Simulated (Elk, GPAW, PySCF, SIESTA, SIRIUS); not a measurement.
**Rh: bulk modulus by level of theory**

**What was measured.** The bulk modulus of Rh (Rhodium) (Fm-3m) is reported as 264 GPa (pmc:11535440, doi:10.1038/s41598-024-78006-0). The runs below try to reproduce it.

Space group Fm-3m (No. 225). a = 3.796 Å, b = 3.796 Å, c = 3.796 Å, α = 90.00°, β = 90.00°, γ = 90.00°
| atom | site | symmetry | x | y | z |
| --- | --- | --- | --- | --- | --- |
| Rh | 4a | m-3m | 0.0000 | 0.0000 | 0.0000 |

| rung | level | program and potentials | cutoff (eV) | k mesh | smearing | core time | chip | bulk modulus (GPa) | miss | notes |
| --- | --- | --- | --- | --- | --- | --- | --- | --- | --- | --- |
| GGA | PBEsol | GPAW, PAW data sets generated for this functional | 600 | 12 × 12 × 12 | fermi-dirac 0.05 | - | Arm Neoverse V2 | 290.5 | +10.0 % | - |
| GGA | PBE | SIRIUS, all-electron FP-LAPW, apw+lo standard | - | 12 × 12 × 12 | fermi-dirac 0.05 | - | Intel Xeon Platinum 8559C Emerald Rapids | 253.8 | -3.9 % | - |
| GGA + dispersion | PBE+D3(zero damping) | SIRIUS, all-electron FP-LAPW, apw+lo standard | - | 12 × 12 × 12 | fermi-dirac 0.05 | - | Intel Xeon Platinum 8559C Emerald Rapids | 284.3 | +7.7 % | - |
| GGA + dispersion | PBE+D3(BJ) | SIRIUS, all-electron FP-LAPW, apw+lo standard | - | 12 × 12 × 12 | fermi-dirac 0.05 | - | Intel Xeon Platinum 8559C Emerald Rapids | 283.6 | +7.4 % | - |
| GGA | PBEsol | SIESTA, files PseudoDojo sr-pbesol-0.4.1-standard, DZP (energy shift 0.003 Ry; two zetas on semicore shells) | - | 12 × 12 × 12 | fermi-dirac 0.05 | - | Arm Neoverse V2 | 287.8 | +9.0 % | atomic basis |
| GGA | PBEsol | SIRIUS, PseudoDojo 0.4.1 PBEsol standard (scalar relativistic) | 1202 | 12 × 12 × 12 | fermi-dirac 0.05 | - | Arm Neoverse V1 | 296.5 | +12.3 % | - |
| GGA | PBEsol | Elk, all-electron APW+lo, large basis | - | 12 × 12 × 12 | fermi-dirac 0.05 | - | Arm Neoverse V2 | 296.6 | +12.3 % | - |
| LDA | LDA | Elk, all-electron APW+lo, large basis | - | 12 × 12 × 12 | fermi-dirac 0.05 | - | Arm Neoverse N1 | 318.9 | +20.8 % | - |
| GGA | PBEsol | PySCF, DZVP-MOLOPT-SR/GTH-PBE (potentials made for PBE) | - | 4 × 4 × 4 | fermi-dirac 0.05 | 12 min | Arm Neoverse V1 | 304.0 | +15.2 % | coarse mesh; atomic basis; potentials made for PBE |
| LDA | LDA | PySCF, DZVP-MOLOPT-SR/GTH-PBE (potentials made for PBE) | - | 4 × 4 × 4 | fermi-dirac 0.05 | 14 min | Intel Xeon Platinum 8259CL Skylake/Cascade Lake | 329.3 | +24.7 % | coarse mesh; atomic basis; potentials made for PBE |

Times are single runs on shared hosts and different chips, so they are rough; meshes, cutoffs and the tasks' sizes weigh on the time. Task: equation of state. All rows: no spin polarisation. Smearing widths are in eV. The cell comes from a database and isn't always the measured one. For a metal such meshes aren't converged. Meshes differ between rows, which moves values too. Meshes are those of the run's cell of 1 atom unless a note names another. Misses use the values as printed. Runs on faulty files, with rough fits or with known faults for this quantity aren't shown. No row holds spin-orbit coupling.

By rung: LDA 318.9; GGA 253.8 to 296.6; GGA + dispersion 283.6 to 284.3; LDA on coarse meshes 329.3; GGA in atomic bases 287.8; GGA on coarse meshes 304.0 (GPa). Measured: 264 GPa (pmc:11535440, doi:10.1038/s41598-024-78006-0). Closest, coarse meshes and atomic bases left aside, is PBE (-3.9 %). The runs are for a static lattice, while measurements hold temperature and zero-point motion.
